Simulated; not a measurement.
Input of a run:

File input.yaml:

```yaml
crystal:
  lattice:
    - [0.0, 3.04235, 3.04235]
    - [3.04235, 0.0, 3.04235]
    - [3.04235, 3.04235, 0.0]
  atoms:
    - { symbol: Sr, position: [0.0, 0.0, 0.0] }
hamiltonian:
  xc: pbe
  pseudopotentials: { kind: paw }
kpoints:
  mp_grid: { grid: [8, 8, 8] }
scf:
  occupations: { method: fermi_dirac, width: 0.05 }
output:
  forces: true
  stress: true
  eigenvalues: true
relax:
  f_tol: 0.01
  max_steps: 40
  cell: { stress_tol: 0.05, p_target: 5.0 }
```

Potentials or basis: built-in PAW.

Run with:

```bash
$ dft run input.yaml --threads 2 --pin off --max-ram 5632MiB --backend cpu --events-out ev --progress --plain --runs-dir out
```

Q: What does it give for the relaxed volume?

A: 41.88 Å³/atom.

Q: Estimate the relaxed cell.

A: a = 3.898 Å, b = 3.898 Å, c = 3.898 Å, α = 60.00°, β = 60.00°, γ = 60.00°.

Q: Predict the space group after relaxing (to 0.05 Å).

A: Fm-3m (No. 225).

The path:
| step | energy change (eV) | largest force (eV/Å) | volume (Å³) |
| --- | --- | --- | --- |
| 1 | 0.0000 | 0.0000 | 56.32 |
| 2 | 0.0308 | 0.0000 | 48.33 |
| 3 | 0.1805 | 0.0000 | 41.27 |
| 4 | 0.1606 | 0.0000 | 41.88 |
| 5 | 0.1607 | 0.0000 | 41.88 |

Caveat: the volume moved by over 15 %; the plane-wave basis is chosen anew once the cell has moved, so the energies of steps on either side of that aren't comparable.

Cost: the PBE cell relaxation behind this took 3 s on 2 threads of Arm Neoverse V1, with a peak memory of 0.29 GiB. The host was shared with other jobs. The program was a development build.
